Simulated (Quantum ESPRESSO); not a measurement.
**Ti2O: single point with PBE**

Ti2O:

```xyz
3
Lattice="2.9194 0.0000 0.0000 -1.4597 2.5283 0.0000 0.0000 0.0000 4.7130" Properties=species:S:1:pos:R:3 pbc="T T T"
Ti    0.0000    1.6855    3.3993
Ti    1.4597    0.8428    1.3137
O     0.0000    0.0000    0.0000
```

* Program: Quantum ESPRESSO 7.5
* Task: single point
* Functional: PBE
* Potentials or basis: SSSP 1.3 efficiency PBE
* Cutoff: 748 eV
* Density cutoff: 5987 eV
* k mesh: 10 × 10 × 6
* Occupations: fermi-dirac, width 0.05 eV
* Spin: no spin polarisation

```yaml
Pressure: 11.8 GPa
Largest_force: 1.112 eV/Å
Band_gap_on_the_k_mesh: none (metal or under the smearing width)
```

Forces in eV/Å, atoms in the order of the input:
```
Ti   0.000  0.000  1.112
Ti   0.000  0.000 -1.112
O    0.000  0.000  0.000
```

Stress tensor (GPa, compression positive):
```
 9.80  0.00  0.00
 0.00  9.80  0.00
 0.00  0.00 15.80
```

Levels at points of the mesh, in eV from the Fermi level:
```csv
k point,band 13,band 14,band 15,band 16,band 17,band 18
"(0.00, 0.00, 0.00)",-3.72,-0.44,0.39,0.46,0.46,0.95
"(0.00, 0.00, -0.50)",-2.02,-1.60,0.11,0.11,1.43,1.98
"(0.00, -0.50, 0.00)",-2.82,-1.39,-0.47,1.25,1.69,2.99
"(0.00, -0.50, -0.50)",-1.60,-1.42,-0.64,-0.41,0.82,2.97
```

Run time: 28 s on 1 thread of Intel(R) Xeon(R) 6975P-C (Granite Rapids), with other jobs on the host, peak memory 0.23 GiB.

Caveat: semilocal functionals often make such compounds metallic where correlation or magnetic order opens a gap, which also shifts bond lengths; forces of over 1 eV/Å show positions far from the minimum, so gaps and moduli don't describe the material at rest.
